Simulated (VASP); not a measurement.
Wanted: the native input for a VASP 6.6.1 run.

| Item | Value |
| --- | --- |
| Task | relaxation of cell and atoms |
| Functional | PBEsol |
| Potentials or basis | VASP PAW PBE potentials, release 64 (La, Si, Pt) |
| Cutoff | 600 eV |
| k mesh | 10 × 10 × 4 |
| Occupations | methfessel-paxton, width 0.1 eV |
| Spin | no spin polarisation |
| Further INCAR settings | ALGO = Normal; EDIFF = 1e-06; IBRION = 2; EDIFFG = -0.01; NSW = 90; ISIF = 3 |

The structure of LaSi2Pt2 lies in POSCAR:

```
LaSi2Pt2
1.0
    4.3059411800      0.0000000000      0.0000000000
    0.0000000000      4.3059411800      0.0000000000
    0.0000000000      0.0000000000      9.8687522700
La Si Pt
2 4 4
Direct
    0.0000000000      0.5000000000      0.2560539400
    0.5000000000      0.0000000000      0.7439460600
    0.0000000000      0.0000000000      0.5000000000
    0.5000000000      0.5000000000      0.5000000000
    0.0000000000      0.5000000000      0.8718446000
    0.5000000000      0.0000000000      0.1281554000
    0.0000000000      0.0000000000      0.0000000000
    0.5000000000      0.5000000000      0.0000000000
    0.0000000000      0.5000000000      0.6204563600
    0.5000000000      0.0000000000      0.3795436400
```

The cell is a database's computed one.

These files were run (other wordings do the same):

INCAR

```
PREC = Accurate
ENCUT = 600
EDIFF = 1E-6
ISMEAR = 1
SIGMA = 0.1
LREAL = F
LASPH = T
NELM = 80
ALGO = Normal
ISIF = 3
LWAVE = F
LCHARG = F
GGA = PS
IBRION = 2
NSW = 90
EDIFFG = -0.01
KPAR = 4
```

KPOINTS

```
regular mesh
0
Gamma
  10 10 4
```

Potentials or basis: VASP PAW PBE potentials, release 64 (La, Si, Pt).

Run with:

```console
$ cat potpaw_PBE.64/La/POTCAR potpaw_PBE.64/Si/POTCAR potpaw_PBE.64/Pt/POTCAR > POTCAR
$ mpirun -np 4 vasp_std > vasp.out
```

It gave:

```json
{
  "Relaxed volume": "17.89 Å³/atom",
  "Relaxed cell": "a = 4.267 Å, b = 4.267 Å, c = 9.821 Å, α = 90.00°, β = 90.00°, γ = 90.00°",
  "Space group after relaxing (to 0.05 Å)": "P4/nmm (No. 129)",
  "Energy gained by relaxing": "4.5 meV/atom",
  "Ionic steps": "12",
  "Pressure after relaxing": "0.0 GPa",
  "Largest force after relaxing": "0.005 eV/Å",
  "Band gap on the k mesh": "none (metal or under the smearing width)"
}
```

Caveat: the PAW data sets were made with another functional, which shifts forces and pressure a little.

It took 23 min on 4 MPI ranks on Intel(R) Xeon(R) Platinum 8259CL CPU @ 2.50GHz (Skylake/Cascade Lake) (shared host), peak memory 0.78 GiB a rank.
